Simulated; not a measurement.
# All-electron card of CaZn$_{2}$Sb$_{2}$

```xyz
5
Lattice="4.4410 0.0000 0.0000 -2.2205 3.8460 0.0000 0.0000 0.0000 7.4640" Properties=species:S:1:pos:R:3 pbc="T T T"
Ca    0.0000    0.0000    0.0000
Zn    0.0000    2.5640    4.7075
Zn    2.2205    1.2820    2.7565
Sb    0.0000    2.5640    1.9190
Sb    2.2205    1.2820    5.5450
```

Atom numbers follow the list: Ca1, Zn2, Zn3, Sb4, Sb5.

The cell is COD entry 7221359, as deposited and not checked against the literature; nothing was relaxed.

Spin–orbit coupling is left out, though it moves levels of the heavy atoms by tenths of an eV or more.

Levels of theory: DFT, PBE, all-electron LAPW, scalar-relativistic; DFT, PBE, PAW with the program's default frozen-core files, scalar-relativistic.

For LAPW: a Γ-centred 7×7×4 k mesh, Fermi–Dirac smearing of 0.05 eV, basis error target 1 meV/atom, no spin polarisation. PAW takes a cutoff of 420 eV at this cell. The runs share mesh, smearing and spin set-up. Values come from LAPW unless marked.

- Pressure at this cell: 1.24 GPa
- Density of states at the Fermi level (0.2 eV bin): 0.04 states/eV per cell
- Largest force: 0.061 eV/Å on Sb4
- Bader charges (from the PAW run): Ca1 +1.36, Zn2 +0.31, Sb4 -0.99 e
- Volume per atom: 25.50 Å³

Problem. Give the computed value. Stress xx, yy, zz (compression positive).

Solution. 1.48, 1.48, 0.76 GPa.

Problem. Give the computed value. Band gap.

Solution. None at this level of theory (metallic, semimetallic, or a small gap that the functional closes).

Problem. Predict this quantity. Löwdin charges (with 0.79 e of the cell spilling out of the atomic basis, so their sizes and signs hang on that basis).

Solution. Ca1 1.55, Zn2 1.12, Sb4 -1.50 e.

Run times: of two timed runs behind this (inputs of 5 atoms), the shorter took 46 s of wall time and the longer 1.7 min, on 2 threads (processor not recorded). The program was a development build.
